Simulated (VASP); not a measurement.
# TiB (F-43m) in VASP: a series of runs

Runs on TiB. Level: PBE. Tasks: relaxation of cell and atoms.

Program: VASP 6.6.1. These are calculated values, not measurements. Logs are shortened: lines on timing, memory, paths and dates and some standing lists are left out, and cuts for length are marked.

### 1 The crystal as given

It takes space group F-43m (No. 216, cubic). The conventional cell has a = 4.202 Å, b = 4.202 Å, c = 4.202 Å, α = 90.00°, β = 90.00°, γ = 90.00°. Around Ti (site symmetry -43m) lie 4 B at 1.82 Å. B (site symmetry -43m) has 4 Ti at 1.82 Å as nearest neighbours.

### 2 Relaxation of cell and atoms, PBE

File INCAR:

```
SYSTEM = TiB
ALGO = Normal
EDIFF = 1E-6
EDIFFG = -0.01
ENCUT = 520
GGA = PE
IBRION = 2
ISIF = 3
ISMEAR = 0
LASPH = .True.
LCHARG = .False.
LREAL = .False.
LWAVE = .False.
NELM = 120
NSW = 90
PREC = Accurate
SIGMA = 0.1
```

File KPOINTS:

```
k-points
0
Gamma
  18 18 18
  0 0 0
```

File POSCAR:

```
TiB
1.0
    0.0000000000      2.1010000000      2.1010000000
    2.1010000000      0.0000000000      2.1010000000
    2.1010000000      2.1010000000      0.0000000000
Ti B
1 1
Direct
    0.7500000000      0.7500000000      0.7500000000
    0.0000000000      0.0000000000      0.0000000000
```

Potentials or basis: VASP PAW PBE potentials, release 64 (Ti_sv, B).

Launch:

```sh
$ cat potpaw_PBE.64/Ti_sv/POTCAR potpaw_PBE.64/B/POTCAR > POTCAR
$ mpirun -np 1 vasp_std > vasp.out
```

OUTCAR:

```text
SYSTEM = TiB
   EDIFF = 1E-6
   EDIFFG = -0.01
   ENCUT = 520
   GGA = PE
   IBRION = 2
   ISIF = 3
   ISMEAR = 0
   LASPH = .True.
   LREAL = .False.
   NELM = 120
   NSW = 90
   PREC = Accurate

 ion  position               nearest neighbor table
   1  0.750  0.750  0.750-   2 1.82   2 1.82   2 1.82   2 1.82
   2  0.000  0.000  0.000-   1 1.82   1 1.82   1 1.82   1 1.82

  LATTYP: Found a face centered cubic cell.
 ALAT       =     4.2020000000

  Lattice vectors:

 A1 = (   0.0000000000,   2.1010000000,   2.1010000000)
 A2 = (   2.1010000000,   0.0000000000,   2.1010000000)
 A3 = (   2.1010000000,   2.1010000000,   0.0000000000)

Analysis of symmetry for initial positions (statically):
=====================================================================
 Subroutine PRICEL returns:
 Original cell was already a primitive cell.

 Routine SETGRP: Setting up the symmetry group for a
 face centered cubic supercell.

 Subroutine GETGRP returns: Found 24 space group operations
 (whereof 24 operations were pure point group operations)
 out of a pool of 48 trial point group operations.

The static configuration has the point symmetry T_d .

Analysis of symmetry for dynamics (positions and initial velocities):
=====================================================================
 Subroutine PRICEL returns:
 Original cell was already a primitive cell.

 Routine SETGRP: Setting up the symmetry group for a
 face centered cubic supercell.

 Subroutine GETGRP returns: Found 24 space group operations
 (whereof 24 operations were pure point group operations)
 out of a pool of 48 trial point group operations.

The dynamic configuration has the point symmetry T_d .

 Subroutine INISYM returns: Found 24 space group operations
 (whereof 24 operations are pure point group operations),
 and found     1 'primitive' translations

----------------------------------------------------------------------------------------

                                     Primitive cell

  volume of cell :      18.5485

  direct lattice vectors                    reciprocal lattice vectors
     0.000000000  2.101000000  2.101000000    -0.237981913  0.237981913  0.237981913
     2.101000000  0.000000000  2.101000000     0.237981913 -0.237981913  0.237981913
     2.101000000  2.101000000  0.000000000     0.237981913  0.237981913 -0.237981913

  length of vectors
     2.971262695  2.971262695  2.971262695     0.412196765  0.412196765  0.412196765

  position of ions in fractional coordinates (direct lattice)
     0.750000000  0.750000000  0.750000000
     0.000000000  0.000000000  0.000000000

  ion indices of the primitive-cell ions
   primitive index   ion index
                 1           1
                 2           2

----------------------------------------------------------------------------------------

 KPOINTS: k-points

Automatic generation of k-mesh.
 Grid dimensions read from file:
 generate k-points for:   18   18   18

 Generating k-lattice:

  Cartesian coordinates                     Fractional coordinates (reciprocal lattice)
    -0.013221217  0.013221217  0.013221217     0.055555556  0.000000000  0.000000000
     0.013221217 -0.013221217  0.013221217     0.000000000  0.055555556  0.000000000
     0.013221217  0.013221217 -0.013221217     0.000000000  0.000000000  0.055555556

  Length of vectors
     0.022899820  0.022899820  0.022899820

  Shift w.r.t. Gamma in fractional coordinates (k-lattice)
     0.000000000  0.000000000  0.000000000

 Subroutine IBZKPT returns following result:
 ===========================================

 Found    195 irreducible k-points:

 Following reciprocal coordinates:
            Coordinates               Weight
  0.000000  0.000000  0.000000      1.000000
  0.055556  0.000000  0.000000      8.000000
  0.111111  0.000000  0.000000      8.000000
  0.166667  0.000000  0.000000      8.000000
  0.222222  0.000000  0.000000      8.000000
  0.277778  0.000000  0.000000      8.000000
[... 16 lines left out ...]
 -0.277778  0.055556  0.000000     24.000000
 -0.222222  0.055556  0.000000     24.000000
 [... further k-points ...]
   k-points           NKPTS =    195   k-points in BZ     NKDIM =    195   number of bands    NBANDS=     11
   number of dos      NEDOS =    301   number of ions     NIONS =      2
   total plane-waves  NPLWV =  13824
   dimension x,y,z NGX =    24 NGY =   24 NGZ =   24
   dimension x,y,z NGXF=    48 NGYF=   48 NGZF=   48
   ions per type =               1   1
   NGX,Y,Z   is equivalent  to a cutoff of  13.43, 13.43, 13.43 a.u.
   NGXF,Y,Z  is equivalent  to a cutoff of  26.86, 26.86, 26.86 a.u.
 SYSTEM =  TiB
   PREC   = accura    normal or accurate (medium, high low for compatibility)
   ISTART =      0    job   : 0-new  1-cont  2-samecut
   ICHARG =      2    charge: 1-file 2-atom 10-const
   ISPIN  =      1    spin polarized calculation?
   LNONCOLLINEAR =      F non collinear calculations
   LSORBIT =      F    spin-orbit coupling
   LASPH  =      T    aspherical Exc in radial PAW
   ENCUT  =  520.0 eV  38.22 Ry    6.18 a.u.   5.52  5.52  5.52*2*pi/ulx,y,z
   NELM   =    120;   NELMIN=  2; NELMDL= -5     # of ELM steps
   EDIFF  = 0.1E-05   stopping-criterion for ELM
   LREAL  =      F    real-space projection
   EDIFFG = -.1E-01   stopping-criterion for IOM
   NSW    =     90    number of steps for IOM
   IBRION =      2    ionic relax: 0-MD 1-quasi-New 2-CG
   NFREE  =      1    steps in history (QN), initial steepest desc. (CG)
   ISIF   =      3    stress and relaxation
   ISYM   =      2    0-nonsym 1-usesym 2-fastsym
   POTIM  = 0.5000    time-step for ionic-motion
   TEBEG  =    0.0;   TEEND  =   0.0 temperature during run
   PSTRESS=    0.0 pullay stress
   NELECT =      15.0000    total number of electrons
   NUPDOWN=      -1.0000    fix difference up-down
   EMIN   =  10.00;   EMAX   =-10.00  energy-range for DOS
   EFERMI =   0.00;   METHOD = LEGACY
   ISMEAR =     0;   SIGMA  =   0.10  broadening in eV -4-tet -1-fermi 0-gaus
   EFERMI_NEDOS =   21; number of points for ismear=-14 and -15
   IALGO  =     38    algorithm
   IMIX   =      4    mixing-type and parameters
     AMIX     =   0.40;   BMIX     =  1.00
     AMIX_MAG =   1.60;   BMIX_MAG =  1.00
  volume/ion in A,a.u.               =       9.27        62.59
  Fermi-wavevector in a.u.,A,eV,Ry     =   1.525232  2.882270 31.651671  2.326332
  Thomas-Fermi vector in A             =   2.633430
   LORBIT       =      0    0 simple, 1 ext, 2 COOP (PROOUT), +10 PAW based schemes
   GGA     = PE    functional components
   LHFCALC =     F    Hartree Fock is set to
   AEXX    =    0.0000 exact exchange contribution
   IVDW    =     0    specifies the selected vdW correction
   LEPSILON=     F    determine dielectric tensor
   LRPA    =     F    only Hartree local field effects (RPA)
 conjugate gradient relaxation of ions
 non-spin polarized calculation
 Gauss-broadening in eV      SIGMA  =   0.10
  energy-cutoff  :      520.00
  volume of cell :       18.55
 maximum number of plane-waves:       531
 NGX is ok and might be reduce to    24
   NGX = 11   NGY = 11   NGZ = 11

--------------------------------------- Ionic step        1  -------------------------------------------

 number of electron      14.9999998 magnetization

 Free energy of the ion-electron system (eV)
  ---------------------------------------------------
  ext. energy  EPLUGINS =         0.00000000
  ---------------------------------------------------
  free energy    TOTEN  =       -10.02890337 eV

  energy without entropy =      -10.02335424  energy(sigma->0) =      -10.02612880

------------------------ aborting loop because EDIFF is reached ----------------------------------------

  FORCE on cell =-STRESS in cart. coord.  units (eV):
  Direction    XX          YY          ZZ          XY          YZ          ZX
  --------------------------------------------------------------------------------------
  -------------------------------------------------------------------------------------
  Total       13.8398782     13.8398782     13.8398782      0.0000000      0.0000000      0.0000000
  in kB     1195.4590323   1195.4590323   1195.4590323      0.0000000      0.0000000      0.0000000
  external PRESSURE =    1195.4590323 kB  Pullay stress =       0.0000000 kB
[... 21 lines left out ...]
  energy  without entropy=      -10.0233542364  energy(sigma->0) =      -10.02612880

--------------------------------------- Ionic step        2  -------------------------------------------

 number of electron      15.0000003 magnetization

 E-fermi :   2.1789     XC(G=0):  -8.9384

 val. band max:        2.1786996347   @ k =   0.5000   0.2778   0.1111
 cond. band min:       2.1806311020   @ k =   0.5000   0.3333   0.0000
 fundamental gap:      0.0019314673
 Fermi energy:         2.1788676675

 k-point     1 :       0.0000    0.0000    0.0000
  band No.  band energies     occupation
      1     -54.8465      2.00000
      2     -31.0719      2.00000
      3     -31.0719      2.00000
      4     -31.0719      2.00000
      5      -4.4644      2.00000
      6       1.5727      2.00000
      7       1.5727      2.00000
      8       1.5727      2.00000
      9       3.6187      0.00000
     10       3.6187      0.00000
     11       7.8563      0.00000
[... 387 lines left out ...]
  FREE ENERGIE OF THE ION-ELECTRON SYSTEM (eV)
  ---------------------------------------------------
  free  energy   TOTEN  =       -13.0846764963 eV

  energy  without entropy=      -13.0757661381  energy(sigma->0) =      -13.08022132

[... ionic steps 4 to 18 ...]

--------------------------------------- Ionic step       19  -------------------------------------------

 number of electron      15.0000004 magnetization

------------------------ aborting loop because EDIFF is reached ----------------------------------------

  FORCE on cell =-STRESS in cart. coord.  units (eV):
  Direction    XX          YY          ZZ          XY          YZ          ZX
  --------------------------------------------------------------------------------------
  -------------------------------------------------------------------------------------
  Total        0.0313554      0.0313554      0.0313554     -0.0000000     -0.0000000      0.0000000
  in kB        1.6578710      1.6578710      1.6578710     -0.0000000     -0.0000000      0.0000000
  external PRESSURE =       1.6578710 kB  Pullay stress =       0.0000000 kB
[... 57 lines left out ...]
  energy  without entropy=      -13.0764105148  energy(sigma->0) =      -13.08081490

--------------------------------------- Ionic step       21  -------------------------------------------

 number of electron      15.0000004 magnetization

 Free energy of the ion-electron system (eV)
  ---------------------------------------------------
  ext. energy  EPLUGINS =         0.00000000
  ---------------------------------------------------
  free energy    TOTEN  =       -13.08522811 eV

  energy without entropy =      -13.07641087  energy(sigma->0) =      -13.08081949

 E-fermi :   4.6589     XC(G=0): -10.4557

 val. band max:        4.6584497653   @ k =  -0.3333   0.2778   0.0556
 cond. band min:       4.6593244230   @ k =  -0.3889   0.3889   0.0000
 fundamental gap:      0.0008746577
 Fermi energy:         4.6589375475

 k-point     1 :       0.0000    0.0000    0.0000
  band No.  band energies     occupation
      1     -51.4822      2.00000
      2     -27.7097      2.00000
      3     -27.7097      2.00000
      4     -27.7097      2.00000
      5      -3.0680      2.00000
      6       3.6725      2.00000
      7       3.6725      2.00000
      8       3.6725      2.00000
      9       6.8233      0.00000
     10       6.8233      0.00000
     11      12.8077      0.00000
[... 351 lines left out ...]
  FREE ENERGIE OF THE ION-ELECTRON SYSTEM (eV)
  ---------------------------------------------------
  free  energy   TOTEN  =       -13.0852281091 eV

  energy  without entropy=      -13.0764108669  energy(sigma->0) =      -13.08081949

 reached required accuracy - stopping structural energy minimisation
```

It took 98 s on 1 thread of Intel Xeon 6975P-C (Granite Rapids), shared host; peak memory 0.18 GiB.

Results:

```
Free energy                            : -13.0852 eV
Relaxed volume                         : 15.17 Å³/atom
Relaxed cell                           : a = 3.501 Å, b = 3.501 Å, c = 3.501 Å, α = 60.00°, β = 60.00°, γ = 60.00°
Space group after relaxing (to 0.05 Å) : F-43m (No. 216)
Energy gained by relaxing              : 1528.2 meV/atom
Ionic steps                            : 21
Pressure after relaxing                : 0.0 GPa
Band gap on the k mesh                 : none (metal or under the smearing width)
```

The path:
| step | energy change (eV) | largest force (eV/Å) | pressure (GPa) | volume (Å³) |
| --- | --- | --- | --- | --- |
| 1 | 0.0000 | 0.0000 | 119.55 | 18.55 |
| 2 | -1.9647 | 0.0000 | -19.06 | 44.02 |
| 3 | -3.0558 | 0.0000 | -0.78 | 30.57 |
| 4 | -3.0563 | 0.0000 | 0.19 | 30.29 |
| 5 | -3.0563 | 0.0000 | 0.18 | 30.29 |
| 6 | -3.0563 | 0.0000 | 0.18 | 30.29 |
| 7 | -3.0563 | 0.0000 | 0.18 | 30.29 |
| 8 | -3.0563 | 0.0000 | 0.18 | 30.29 |
| 9 | -3.0563 | 0.0000 | 0.18 | 30.29 |
| 10 | -3.0563 | 0.0000 | 0.18 | 30.29 |
| 11 | -3.0563 | 0.0000 | 0.18 | 30.29 |
| 12 | -3.0563 | 0.0000 | 0.18 | 30.29 |
| 13 | -3.0563 | 0.0000 | 0.18 | 30.29 |
| 14 | -3.0563 | 0.0000 | 0.18 | 30.29 |
| 15 | -3.0563 | 0.0000 | 0.17 | 30.29 |
| 16 | -3.0563 | 0.0000 | 0.17 | 30.29 |
| 17 | -3.0563 | 0.0000 | 0.15 | 30.29 |
| 18 | -3.0563 | 0.0000 | 0.19 | 30.30 |
| 19 | -3.0563 | 0.0000 | 0.17 | 30.30 |
| 20 | -3.0563 | 0.0000 | 0.15 | 30.31 |
| 21 | -3.0563 | 0.0000 | 0.04 | 30.33 |

Final structure:
```
Ti B
1.0
     0.00000    2.47535    2.47535
     2.47535    0.00000    2.47535
     2.47535    2.47535    0.00000
Ti B
1 1
Direct
  0.75000 0.75000 0.75000
  0.00000 0.00000 0.00000
```

Levels at points of the mesh, in eV from the Fermi level:
```
           k point  band 4  band 5  band 6  band 7  band 8  band 9  band 10  band 11
(0.00, 0.00, 0.00)  -32.37   -7.73   -0.99   -0.99   -0.99    2.16     2.16     8.15
(0.50, 0.00, 0.00)  -32.39   -5.46   -2.28   -0.55   -0.55    2.56     2.56     3.23
(0.50, 0.50, 0.00)  -32.42   -4.66   -2.78    0.67    0.86    0.86     2.86     3.77
```

Caveat: the volume moved by over 15 % at a fixed basis, so the end points are rough; the volume moved by +64 % from the deposited cell, more than functionals usually miss. Zero-point motion and thermal expansion aren't in these numbers.

### 3 Relaxation of cell and atoms, PBE

This run uses another cell than the first one, of 15.17 Å³/atom, 1.635 times its volume.

Edit INCAR of step 2 so:

```diff
@@ -2,4 +2,4 @@
 ALGO = Normal
-EDIFF = 1E-6
-EDIFFG = -0.01
+EDIFF = 1E-7
+EDIFFG = -0.005
 ENCUT = 520
@@ -14,3 +14,4 @@
 NELM = 120
-NSW = 90
+NSW = 60
+POTIM = 0.3
 PREC = Accurate
```

KPOINTS is that of step 2.

File POSCAR:

```
TiB                                     
1.0
   -0.0000000000      2.4753502988      2.4753502988
    2.4753502988     -0.0000000000      2.4753502988
    2.4753502988      2.4753502988      0.0000000000
  Ti              B             
     1     1
Direct
     0.7500000000000000    0.7500000000000000    0.7500000000000000
     0.0000000000000000    0.0000000000000000    1.0000000000000000
```

Potentials or basis: VASP PAW PBE potentials, release 64 (Ti_sv, B).

Launch:

```sh
$ cat potpaw_PBE.64/Ti_sv/POTCAR potpaw_PBE.64/B/POTCAR > POTCAR
$ mpirun -np 1 vasp_std > vasp.out
```

OUTCAR:

```text
SYSTEM = TiB
   EDIFF = 1E-7
   EDIFFG = -0.005
   ENCUT = 520
   GGA = PE
   IBRION = 2
   ISIF = 3
   ISMEAR = 0
   LASPH = .True.
   LREAL = .False.
   NELM = 120
   NSW = 60
   POTIM = 0.3
   PREC = Accurate

 ion  position               nearest neighbor table
   1  0.750  0.750  0.750-   2 2.14   2 2.14   2 2.14   2 2.14
   2  0.000  0.000  0.000-   1 2.14   1 2.14   1 2.14   1 2.14

  LATTYP: Found a face centered cubic cell.
 ALAT       =     4.9507005976

  Lattice vectors:

 A1 = (   0.0000000000,   2.4753502988,   2.4753502988)
 A2 = (   2.4753502988,   0.0000000000,   2.4753502988)
 A3 = (   2.4753502988,   2.4753502988,   0.0000000000)

Analysis of symmetry for initial positions (statically):
=====================================================================
 Subroutine PRICEL returns:
 Original cell was already a primitive cell.

 Routine SETGRP: Setting up the symmetry group for a
 face centered cubic supercell.

 Subroutine GETGRP returns: Found 24 space group operations
 (whereof 24 operations were pure point group operations)
 out of a pool of 48 trial point group operations.

The static configuration has the point symmetry T_d .

Analysis of symmetry for dynamics (positions and initial velocities):
[... 232 lines left out ...]
--------------------------------------- Ionic step        3  -------------------------------------------

 number of electron      15.0000004 magnetization

 Free energy of the ion-electron system (eV)
  ---------------------------------------------------
  ext. energy  EPLUGINS =         0.00000000
  ---------------------------------------------------
  free energy    TOTEN  =       -13.11350175 eV

  energy without entropy =      -13.10461315  energy(sigma->0) =      -13.10905745

 E-fermi :   4.6124     XC(G=0): -10.4321

 val. band max:        4.6065175485   @ k =  -0.3889   0.3889   0.0000
 cond. band min:       4.6130794637   @ k =  -0.3333   0.2778   0.0556
 fundamental gap:      0.0065619152
 Fermi energy:         4.6123675425

 k-point     1 :       0.0000    0.0000    0.0000
  band No.  band energies     occupation
      1     -51.5573      2.00000
      2     -27.7703      2.00000
      3     -27.7703      2.00000
      4     -27.7703      2.00000
      5      -3.1148      2.00000
      6       3.6344      2.00000
      7       3.6344      2.00000
      8       3.6344      2.00000
      9       6.7652      0.00000
     10       6.7652      0.00000
     11      12.7228      0.00000
[... 309 lines left out ...]
 k-point    24 :      -0.2222    0.0556    0.0000
  band No.  band energies     occupation
      1     -51.5514      2.00000
      2     -27.8295      2.00000
      3     -27.7835      2.00000
      4     -27.7782      2.00000
      5      -2.1908      2.00000
      6       3.0120      2.00000
      7       3.9110      2.00000
      8       3.9411      2.00000
      9       6.5489      0.00000
     10       6.8026      0.00000
     11      10.4301      0.00000

 [... further k-points ...]

------------------------ aborting loop because EDIFF is reached ----------------------------------------

  FORCE on cell =-STRESS in cart. coord.  units (eV):
  Direction    XX          YY          ZZ          XY          YZ          ZX
  --------------------------------------------------------------------------------------
  -------------------------------------------------------------------------------------
  Total        0.0010505      0.0010505      0.0010505      0.0000000     -0.0000000      0.0000000
  in kB        0.0551912      0.0551912      0.0551912      0.0000000     -0.0000000      0.0000000
  external PRESSURE =       0.0551912 kB  Pullay stress =       0.0000000 kB
[... 17 lines left out ...]
  FREE ENERGIE OF THE ION-ELECTRON SYSTEM (eV)
  ---------------------------------------------------
  free  energy   TOTEN  =       -13.1135017513 eV

  energy  without entropy=      -13.1046131496  energy(sigma->0) =      -13.10905745

 reached required accuracy - stopping structural energy minimisation
```

It took 69 s on 1 thread of Intel Xeon 6975P-C (Granite Rapids), shared host; peak memory 0.22 GiB.

What came out:

```yaml
Free_energy: -13.1135 eV
Relaxed_volume: 15.25 Å³/atom
Relaxed_cell: a = 3.507 Å, b = 3.507 Å, c = 3.507 Å, α = 60.00°, β = 60.00°, γ = 60.00°
Space_group_after_relaxing_to_0.05_Å: F-43m (No. 216)
Energy_gained_by_relaxing: 0.1 meV/atom
Ionic_steps: 3
Pressure_after_relaxing: 0.0 GPa
Band_gap_on_the_k_mesh: none (metal or under the smearing width)
```

The path:
```csv
step,energy change (eV),largest force (eV/Å),pressure (GPa),volume (Å³)
1,0.0000,0.0000,0.55,30.33
2,-0.0003,0.0000,0.08,30.47
3,-0.0003,0.0000,0.01,30.50
```

Final structure:
```
Ti B
1.0
     0.00000    2.47975    2.47975
     2.47975    0.00000    2.47975
     2.47975    2.47975    0.00000
Ti B
1 1
Direct
  0.75000 0.75000 0.75000
  0.00000 0.00000 0.00000
```
